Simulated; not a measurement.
## Calculated electric field gradients for Li3PO4

The cell is a Materials Project structure (computed, not necessarily an observed phase), taken as it stands.

```xyz
16
Lattice="6.0575 0.0000 0.0000 0.0000 5.2020 0.0000 0.0000 0.0000 4.8134" Properties=species:S:1:pos:R:3 pbc="T T T"
Li    0.0000    4.3808    2.4535
Li    3.0287    0.8212    0.0468
Li    1.5236    1.7048    2.4503
Li    1.5051    3.4972    0.0436
Li    4.5523    3.4972    0.0436
Li    4.5339    1.7048    2.4503
P     3.0287    4.2939    2.4114
P     0.0000    0.9081    0.0047
O     4.7933    1.6292    0.5196
O     3.0287    0.5539    2.9028
O     3.0287    4.2647    0.8719
O     0.0000    0.9373    3.2786
O     1.7645    3.5727    2.9263
O     1.2642    1.6292    0.5196
O     0.0000    4.6481    0.4961
O     4.2929    3.5727    2.9263
```

Sites (sets of like atoms) are named by element and the number of their first atom in this list.

Computed with an electronic-structure code: DFT, PBE, plane waves and PAW, scalar-relativistic, 420 eV cutoff, Γ-centred 4×4×4 k-points, Fermi–Dirac smearing 0.02 eV.

C_Q = eQV_zz/h, which is 24.18 MHz for Q = 1 b and V_zz = 10²¹ V/m²; η = (V_xx − V_yy)/V_zz. Directions are in the Cartesian axes of the cell vectors above, for the atom listed; none is given where the gradient is under 0.02 or η is above 0.95.

| site | first atom | first shell | V_zz (10²¹ V/m²) | η | direction of V_zz (x, y, z) |
| --- | --- | --- | --- | --- | --- |
| Li1 | 1 | 4 O at 1.94–2.00 Å; also 1 O at 2.87 Å | 0.091 | 0.73 | 0.00 0.91 -0.43 |
| Li3 | 3 | 4 O at 1.90–1.95 Å; also 1 O at 2.90 Å | -0.051 | 0.39 | 0.02 0.95 -0.31 |
| P | 7 | 4 O at 1.54 Å | 0.11 | 0.77 | 0.00 0.76 -0.65 |
| O9 | 9 | 1 P at 1.54 Å, 3 Li at 1.94–2.00 Å; also 1 Li at 2.90 Å | 8.36 | 0.02 | 0.83 -0.46 -0.31 |
| O10 | 10 | 1 P at 1.54 Å, 3 Li at 1.95–1.98 Å; also 1 Li at 2.87 Å | 8.45 | 0.12 | 0.00 0.95 0.31 |
| O11 | 11 | 1 P at 1.54 Å, 3 Li at 1.90–1.94 Å | 8.37 | 0.10 | 0.00 0.02 1.00 |

At O9, O10 and O11 V_zz points along its shortest bond, to P (within 2°) in each case.

At this cell the PBE pressure is 6 GPa, so with PBE the cell would grow if it were relaxed. The entry's cell may itself be off. The largest force is 0.7 eV/Å, so the atoms aren't at the calculated equilibrium and relaxing them would move these values. With these PAW files V_zz is typically within 2 to 3 % of all-electron values, but misses above 10 % occur on Li.

The run took 33 s of wall time (33 s of CPU time) and 0.44 GiB at its peak, on 1 thread of Arm Neoverse V1 (aarch64; 8 cores open to the job, memory cap 2.5 GiB, no GPU), a shared host with a load of 0.2 a core.
